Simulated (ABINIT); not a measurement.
# ZrO2 (Fm-3m) in ABINIT: convergence with cutoff

Aim: find how far cutoff must go before the results for ZrO2 settle, at LDA. This setting moves, with any that are tied to it; all else stays.

All numbers are computed with ABINIT 10.8.3 (patched build); they aren't measurements. Logs are shortened: lines on timing, memory, paths and dates and some standing lists are left out, and cuts for length are marked. The log counts tension as positive stress, the text compression.

## (1) Starting point

The structure is cubic, space group Fm-3m (No. 225). Conventional cell: a = 5.090 Å, b = 5.090 Å, c = 5.090 Å, α = 90.00°, β = 90.00°, γ = 90.00°. Around Zr (site symmetry m-3m) lie 8 O at 2.20 Å. Around O (site symmetry -43m) lie 4 Zr at 2.20 Å.

Measurements of this composition are mostly on another form, of space group No. 14.

## (2) With cutoff 9 Ha

File run.abi:

```
pp_dirpath "./"
pseudos "Zr.LDA_PW-JTH.xml, O.LDA_PW-JTH.xml"

acell 6.8016465252 6.8016465252 6.8016465252
rprim
     0.0000000000     0.7071067812     0.7071067812
     0.7071067812     0.0000000000     0.7071067812
     0.7071067812     0.7071067812     0.0000000000
ntypat 2
znucl 40 8
natom 3
typat 1 2 2
xcart
     0.0000000000     0.0000000000     0.0000000000
     3.8176090587     3.8176090587     3.8176090587
     1.2725363529     1.2725363529     1.2725363529 Angstrom

ecut 9.0
pawecutdg 58.8

kptopt 1
ngkpt 9 9 9
nshiftk 1
shiftk 0.0 0.0 0.0

ixc 7

nband 16
occopt 4
tsmear 0.05 eV

nstep 100
tolvrs 1.0e-9

iomode 3
prtwf 0
prtden 0
prteig 0
prtebands 0
```

Potentials or basis: JTH PAW LDA v2.0.

On the command line:

```
$ abinit run.abi > log 2>&1
```

run.abo:

```text
.Version 10.8.3 of ABINIT
 Symmetries : space group Fm -3 m (#225); Bravais cF (face-center cubic)
================================================================================
 Values of the parameters that define the memory need of the present run
     intxc =       0    ionmov =       0      iscf =      17    lmnmax =      18
     lnmax =       6     mgfft =      20  mpssoang =       3    mqgrid =    3001
     natom =       3  nloc_mem =       2    nspden =       1   nspinor =       1
    nsppol =       1      nsym =      48    n1xccc =       1    ntypat =       2
    occopt =       4   xclevel =       1
       mpw =         302          nfft =        8000          nkpt =          35
 PAW method is used; the additional fine FFT grid is defined by:
   mgfftf=        48    nfftf =    110592
================================================================================
================================================================================

--------------------------------------------------------------------------------
------------- Echo of variables that govern the present computation ------------
--------------------------------------------------------------------------------
 -outvars: echo values of preprocessed input variables --------
            acell      6.8016465252E+00  6.8016465252E+00  6.8016465252E+00 Bohr
              amu      9.12240000E+01  1.59994000E+01
             ecut      9.00000000E+00 Hartree
              ixc           7
         kptrlatt        9    0    0      0    9    0      0    0    9
          kptrlen      6.12148187E+01
            natom           3
            nband          16
            ngfft          20      20      20
          ngfftdg          48      48      48
             nkpt          35
            nstep         100
             nsym          48
           ntypat           2
           occopt           4
        pawecutdg      5.88000000E+01 Hartree
           prtden           0
        prtebands           0
[... 193 lines left out ...]
PAW spherical_terms :  1.22768164630077E+01
internal            : -7.97468903791135E+01
'-kT*entropy'       :  7.25286738022473E-16
total_energy        : -7.97468903791135E+01
total_energy_eV     : -2.17002343602196E+03
...

--- !EnergyTermsDC
iteration_state     : {dtset: 1, }
comment             : '"Double-counting" decomposition of free energy'
band_energy         : -5.25532474213331E+00
Ewald energy        : -6.75616558118513E+01
psp_core            :  2.64756154420273E+00
xc_dc               : -1.08431347753803E+01
PAW spherical_terms :  1.26566575715974E+00
internal            : -7.97468880280024E+01
'-kT*entropy'       :  7.25286738022473E-16
total_energy_dc     : -7.97468880280024E+01
total_energy_dc_eV  : -2.17002337204497E+03
...

--- !EnergyTermsWithPAWCore
iteration_state     : {dtset: 1, }
comment             : 'Components of total free energy, including PAW core contributions'
Total energy        : -3.74429642374057E+03
Total energy DC     : -3.74429642138946E+03
Total energy (eV)   : -1.01887496205850E+05
Total energy DC (eV): -1.01887496141873E+05
...

 Cartesian components of stress tensor (hartree/bohr^3)
  sigma(1 1)=  6.38429793E-03  sigma(3 2)=  0.00000000E+00
  sigma(2 2)=  6.38429793E-03  sigma(3 1)=  0.00000000E+00
  sigma(3 3)=  6.38429793E-03  sigma(2 1)=  0.00000000E+00

-Cartesian components of stress tensor (GPa)         [Pressure= -1.8783E+02 GPa]
- sigma(1 1)=  1.87832530E+02  sigma(3 2)=  0.00000000E+00
- sigma(2 2)=  1.87832530E+02  sigma(3 1)=  0.00000000E+00
- sigma(3 3)=  1.87832530E+02  sigma(2 1)=  0.00000000E+00

== END DATASET(S) ==============================================================
================================================================================

 -outvars: echo values of variables after computation  --------
            acell      6.8016465252E+00  6.8016465252E+00  6.8016465252E+00 Bohr
           etotal     -7.9746888028E+01
            fcart     -1.1663767060E-30  1.1663767060E-30 -1.1663767060E-30
                      -1.3413332118E-29 -5.8318835298E-31  1.1080578707E-29
                       1.4579708824E-29 -5.8318835298E-31 -9.9142020006E-30
            rprim      0.0000000000E+00  7.0710678120E-01  7.0710678120E-01
                       7.0710678120E-01  0.0000000000E+00  7.0710678120E-01
                       7.0710678120E-01  7.0710678120E-01  0.0000000000E+00
           strten      6.3842979318E-03  6.3842979318E-03  6.3842979318E-03
                       0.0000000000E+00  0.0000000000E+00  0.0000000000E+00
           xangst      0.0000000000E+00  0.0000000000E+00  0.0000000000E+00
                       3.8176090562E+00  3.8176090562E+00  3.8176090562E+00
                       1.2725363521E+00  1.2725363521E+00  1.2725363521E+00
             xred      0.0000000000E+00  0.0000000000E+00  0.0000000000E+00
                       7.5000000000E-01  7.5000000000E-01  7.5000000000E-01
                       2.5000000000E-01  2.5000000000E-01  2.5000000000E-01
 Calculation completed.
```

Run time: 5.9 s. Hardware: 1 thread of Arm Neoverse V2, shared host; peak memory 0.09 GiB.

Results:

```yaml
Free_energy: -2170.0234 eV
Band_gap_on_the_k_mesh: 3.04 eV, indirect (least direct gap 3.60 eV)
Valence_electrons_inside_the_program's_atomic_spheres: Zr 8.91; O 4.61
```

## (3) With cutoff 11.5 Ha

Edit run.abi of step 2 so:

```diff
@@ -17,3 +17,3 @@
 
-ecut 9.0
+ecut 11.5
 pawecutdg 58.8
```

Potentials or basis: JTH PAW LDA v2.0.

On the command line:

```
$ abinit run.abi > log 2>&1
```

Run time: 9.9 s. Hardware: 1 thread of Arm Neoverse V2, shared host; peak memory 0.1 GiB.

It converged, with:

| Quantity | Value |
| --- | --- |
| Free energy | -2179.0231 eV |
| Band gap on the k mesh | 3.29 eV, indirect (least direct gap 3.72 eV) |
| Valence electrons inside the program's atomic spheres | Zr 8.88; O 4.62 |

## (4) With cutoff 14 Ha

Edit run.abi of step 3 so:

```diff
@@ -17,3 +17,3 @@
 
-ecut 11.5
+ecut 14.0
 pawecutdg 58.8
```

On the command line:

```
$ abinit run.abi > log 2>&1
```

Wall time 10 s (1 thread of Arm Neoverse V2, shared host); peak memory 0.1 GiB.

Results (log left out):

```yaml
Free_energy: -2181.7470 eV
Band_gap_on_the_k_mesh: 3.27 eV, indirect (least direct gap 3.74 eV)
Valence_electrons_inside_the_program's_atomic_spheres: Zr 8.88; O 4.60
```

## (5) With cutoff 16 Ha

Edit run.abi of step 4 so:

```diff
@@ -17,3 +17,3 @@
 
-ecut 14.0
+ecut 16.0
 pawecutdg 58.8
```

On the command line:

```
$ abinit run.abi > log 2>&1
```

It took 13 s on 1 thread of Arm Neoverse V2, shared host; peak memory 0.1 GiB.

Results (log left out):

| Property | Result |
| --- | --- |
| Free energy | -2182.3861 eV |
| Band gap on the k mesh | 3.31 eV, indirect (least direct gap 3.78 eV) |
| Valence electrons inside the program's atomic spheres | Zr 8.87; O 4.59 |

## (6) With cutoff 19.5 Ha

Edit run.abi of step 5 so:

```diff
@@ -17,3 +17,3 @@
 
-ecut 16.0
+ecut 19.5
 pawecutdg 58.8
```

Potentials or basis: JTH PAW LDA v2.0.

On the command line:

```
$ abinit run.abi > log 2>&1
```

Run time: 18 s. Hardware: 1 thread of Arm Neoverse V2, shared host; peak memory 0.11 GiB.

The run converged. Its results:

| Property | Result |
| --- | --- |
| Free energy | -2182.5768 eV |
| Pressure | -10.2 GPa |
| Band gap on the k mesh | 3.29 eV, indirect (least direct gap 3.78 eV) |
| Valence electrons inside the program's atomic spheres | Zr 8.87; O 4.59 |

## (7) With cutoff 23 Ha

Edit run.abi of step 6 so:

```diff
@@ -17,3 +17,3 @@
 
-ecut 19.5
+ecut 23.0
 pawecutdg 58.8
```

On the command line:

```
$ abinit run.abi > log 2>&1
```

Run time: 22 s. Hardware: 1 thread of Arm Neoverse V2, shared host; peak memory 0.11 GiB.

It converged, with:

```yaml
Free_energy: -2182.5903 eV
Pressure: -10.1 GPa
Band_gap_on_the_k_mesh: 3.29 eV, indirect (least direct gap 3.78 eV)
Valence_electrons_inside_the_program's_atomic_spheres: Zr 8.87; O 4.59
```

## (8) With cutoff 26.5 Ha

Edit run.abi of step 7 so:

```diff
@@ -17,3 +17,3 @@
 
-ecut 23.0
+ecut 26.5
 pawecutdg 58.8
```

On the command line:

```
$ abinit run.abi > log 2>&1
```

Run time: 26 s. Hardware: 1 thread of Arm Neoverse V2, shared host; peak memory 0.12 GiB.

It converged, with:

* Free energy: -2182.6141 eV
* Pressure: -10.4 GPa
* Band gap on the k mesh: 3.29 eV, indirect (least direct gap 3.78 eV)
* Valence electrons inside the program's atomic spheres: Zr 8.87; O 4.59

## (9) With cutoff 31 Ha

Edit run.abi of step 8 so:

```diff
@@ -17,3 +17,3 @@
 
-ecut 26.5
+ecut 31.0
 pawecutdg 58.8
```

Potentials or basis: JTH PAW LDA v2.0.

On the command line:

```
$ abinit run.abi > log 2>&1
```

Wall time 35 s (1 thread of Arm Neoverse V2, shared host); peak memory 0.13 GiB.

The run converged. Its results:

| Item | Value |
| --- | --- |
| Free energy | -2182.6442 eV |
| Pressure | -10.3 GPa |
| Band gap on the k mesh | 3.29 eV, indirect (least direct gap 3.78 eV) |
| Valence electrons inside the program's atomic spheres | Zr 8.87; O 4.59 |

## (10) With cutoff 37 Ha

Edit run.abi of step 9 so:

```diff
@@ -17,3 +17,3 @@
 
-ecut 31.0
+ecut 37.0
 pawecutdg 58.8
```

On the command line:

```
$ abinit run.abi > log 2>&1
```

It took 48 s on 1 thread of Arm Neoverse V2, shared host; peak memory 0.15 GiB.

The run converged. Its results:

```
Free energy                                           : -2182.6596 eV
Pressure                                              : -9.9 GPa
Band gap on the k mesh                                : 3.29 eV, indirect (least direct gap 3.78 eV)
Valence electrons inside the program's atomic spheres : Zr 8.87; O 4.59
```

## (11) Result

```tsv
cutoff	energy less the tightest run (meV/atom)	gap on the mesh (eV)	SCF cycles	CPU time (s)	peak memory (GiB)
9 Ha	4212.07	3.040	11	5.9	0.09
11.5 Ha	1212.15	3.294	12	9.9	0.1
14 Ha	304.18	3.267	11	10	0.1
16 Ha	91.15	3.306	11	13	0.1
19.5 Ha	27.59	3.292	11	18	0.11
23 Ha	23.09	3.292	12	22	0.11
26.5 Ha	15.17	3.293	12	26	0.12
31 Ha	5.12	3.293	12	35	0.13
37 Ha	0.00	3.294	12	48	0.15
```

Against the tightest run, the gap on the mesh stays within 0.01 eV from 19.5 Ha on. Not settled before the last step: the energy (to 1 meV/atom). The tightest run that finished is the yardstick and may itself not be fully converged.

Caveats: an odd mesh through Γ misses points on the zone boundary, where band edges often lie.
